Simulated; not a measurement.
Method: DFT, PBE, PAW with the program's default frozen-core files, scalar-relativistic.

Fixed geometries (conventional cell, sites, source; prototypes and MP cells may be hypothetical) and settings:

LaNi: Cmcm, a = 3.81 Å, b = 10.90 Å, c = 4.36 Å, α = 90.00°, β = 90.00°, γ = 90.00°; La 4c (0.500 0.633 0.750), Ni 4c (0.500 0.927 0.750); MP-relaxed cell mp-1064719; 10×10×8 k mesh, smearing 0.05 eV, no spin
ZnNi: Pm-3m, a = 2.91 Å, b = 2.91 Å, c = 2.91 Å, α = 90.00°, β = 90.00°, γ = 90.00°; Zn 1b (0.500 0.500 0.500), Ni 1a (0.000 0.000 0.000); COD 1523806, reported, may be off; 13×13×13 k mesh, smearing 0.08 eV, cell moment 0.0 μB from parallel starts
NiBr2: R-3m, a = 3.72 Å, b = 3.72 Å, c = 18.30 Å, α = 90.00°, β = 90.00°, γ = 120.00°; Ni 3a (0.000 0.000 0.000), Br 6c (0.333 0.667 0.922); COD 1010054, reported, may be off; 12×12×12 k mesh, smearing 0.05 eV, cell moment 2.0 μB from parallel starts
TiNi: Pm-3m, a = 3.02 Å, b = 3.02 Å, c = 3.02 Å, α = 90.00°, β = 90.00°, γ = 90.00°; Ti 1b (0.500 0.500 0.500), Ni 1a (0.000 0.000 0.000); COD 1100132, reported; 12×12×12 k mesh, smearing 0.05 eV, cell moment 0.0 μB from parallel starts
GaNi: Pm-3m, a = 2.89 Å, b = 2.89 Å, c = 2.89 Å, α = 90.00°, β = 90.00°, γ = 90.00°; Ga 1a (0.000 0.000 0.000), Ni 1b (0.500 0.500 0.500); COD 1523760, reported; 14×14×14 k mesh, smearing 0.08 eV, cell moment 0.0 μB from parallel starts
MnNi: Pm-3m, a = 2.98 Å, b = 2.98 Å, c = 2.98 Å, α = 90.00°, β = 90.00°, γ = 90.00°; Mn 1a (0.000 0.000 0.000), Ni 1b (0.500 0.500 0.500); COD 1523523, reported; 14×14×14 k mesh, smearing 0.08 eV, cell moment 4.5 μB from parallel starts

Semilocal functionals give too small gaps and can close them; gaps under 0.4 eV may also close off the mesh.

Spin–orbit coupling is left out, though it moves levels of the heavy atoms by tenths of an eV or more.

The table gives the Bader charge on Ni.

| compound | charge | gap |
| --- | --- | --- |
| LaNi (Cmcm) | ? | none |
| ZnNi (Pm-3m) | ? | none |
| NiBr2 (R-3m) | +0.80 e | 0.71 eV |
| TiNi (Pm-3m) | -1.20 e | none |
| GaNi (Pm-3m) | -0.33 e | none |
| MnNi (Pm-3m) | -0.51 e | none |

Question: Fill in "charge" for the row "ZnNi (Pm-3m)".

Answer: -0.21 e.

Question: Give the missing entry: row "LaNi (Cmcm)", column "charge".

Answer: -1.05 e.

Timing: 6 timed runs behind this (inputs of 2 to 4 atoms) took 22 to 67 s of wall time each (median 39 s), on one thread (processor not recorded). The program was a development build.
